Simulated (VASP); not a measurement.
**TaSe2: relaxation of cell and atoms with PBEsol**

The system is TaSe2.

```
CELL_PARAMETERS angstrom
3.43000 0.00000 0.00000
-1.71500 2.97047 0.00000
0.00000 0.00000 12.71000
ATOMIC_POSITIONS crystal
Ta 0.00000 0.00000 0.75000
Ta 0.00000 0.00000 0.25000
Se 0.66667 0.33333 0.88200
Se 0.33333 0.66667 0.38200
Se 0.66667 0.33333 0.61800
Se 0.33333 0.66667 0.11800
```

```yaml
Program: VASP 6.6.1
Task: relaxation of cell and atoms
Functional: PBEsol
Potentials_or_basis: VASP PAW PBE potentials, release 64 (Ta_pv, Se)
Cutoff: 600 eV
k_mesh: 7 × 7 × 2
Occupations: fermi-dirac, width 0.05 eV
Spin: no spin polarisation
Target_pressure: 5 GPa
Further_INCAR_settings: ALGO = Normal; EDIFF = 1e-06; IBRION = 2; EDIFFG = -0.01; NSW = 60; ISIF = 3
Target_pressure: 5 GPa
```

```json
{"Relaxed volume": "19.28 Å³/atom", "Relaxed cell": "a = 3.362 Å, b = 3.362 Å, c = 11.816 Å, α = 90.00°, β = 90.00°, γ = 120.00°", "Space group after relaxing (to 0.05 Å)": "P6_3/mmc (No. 194)", "Energy change on relaxing (the enthalpy is what falls)": "+24.8 meV/atom", "Ionic steps": "20", "Pressure after relaxing": "5.0 GPa", "Largest force after relaxing": "0.006 eV/Å", "Band gap on the k mesh": "none (metal or under the smearing width)"}
```

Forces on the atoms (eV/Å):
```
Ta   0.000  0.000  0.000
Ta   0.000  0.000  0.000
Se   0.000  0.000  0.006
Se   0.000  0.000  0.006
Se   0.000  0.000 -0.006
Se   0.000  0.000 -0.006
```

Step by step:
| step | energy change (eV) | largest force (eV/Å) | pressure (GPa) | volume (Å³) |
| --- | --- | --- | --- | --- |
| 1 | 0.0000 | 0.1235 | -1.04 | 129.50 |
| 2 | 0.6685 | 1.9540 | 17.03 | 114.85 |
| 3 | 0.0634 | 0.5739 | 4.73 | 123.81 |
| 4 | 0.0711 | 0.3701 | 4.74 | 122.07 |
| 5 | 0.1536 | 0.0267 | 4.82 | 118.52 |
| 6 | 0.1691 | 0.0177 | 5.26 | 117.16 |
| 7 | 0.2266 | 0.0159 | 6.54 | 114.16 |
| 8 | 0.2549 | 0.0243 | 7.06 | 113.21 |
| 9 | 0.1791 | 0.2667 | 4.21 | 115.02 |
| 10 | 0.1879 | 0.2249 | 4.67 | 114.71 |
| 11 | 0.1866 | 0.0564 | 5.45 | 114.58 |
| 12 | 0.1867 | 0.0528 | 5.46 | 114.58 |
| 13 | 0.1679 | 0.0669 | 4.97 | 115.14 |
| 14 | 0.1630 | 0.0708 | 4.88 | 115.29 |
| 15 | 0.1593 | 0.0280 | 4.98 | 115.38 |
| 16 | 0.1556 | 0.0211 | 5.15 | 115.49 |
| 17 | 0.1449 | 0.0106 | 4.82 | 115.82 |
| 18 | 0.1466 | 0.0054 | 4.87 | 115.76 |
| 19 | 0.1498 | 0.0102 | 5.03 | 115.66 |
| 20 | 0.1489 | 0.0058 | 5.01 | 115.69 |

Final structure:
```xyz
6
Lattice="3.3623 0.0000 0.0000 -1.6812 2.9118 0.0000 0.0000 0.0000 11.8163" Properties=species:S:1:pos:R:3 pbc="T T T"
Ta    0.0000    0.0000    8.8622
Ta    0.0000    0.0000    2.9541
Se    1.6812    0.9706   10.5393
Se    0.0000    1.9412    4.6311
Se    1.6812    0.9706    7.1851
Se    0.0000    1.9412    1.2770
```

Levels at points of the mesh, in eV from the Fermi level:
| k point | band 20 | band 21 | band 22 | band 23 | band 24 | band 25 | band 26 | band 27 |
| --- | --- | --- | --- | --- | --- | --- | --- | --- |
| (0.00, 0.00, 0.00) | -0.75 | -0.75 | 0.06 | 0.62 | 1.55 | 3.03 | 3.03 | 3.18 |
| (0.00, 0.00, 0.50) | -0.81 | -0.81 | -0.81 | 1.35 | 1.35 | 3.08 | 3.08 | 3.08 |

It took 7.3 min on 1 thread of Intel(R) Xeon(R) 6975P-C (Granite Rapids), on a shared host, peak memory 0.32 GiB.

Caveat: the cell is relaxed towards a set pressure, so the enthalpy falls and the energy may rise; the PAW data sets were made with another functional, which shifts forces and pressure a little; this functional lacks dispersion, which binds the layers, so the pressure and a relaxed spacing across them are unreliable. Spin-orbit coupling is left out, which matters for the levels of Ta.
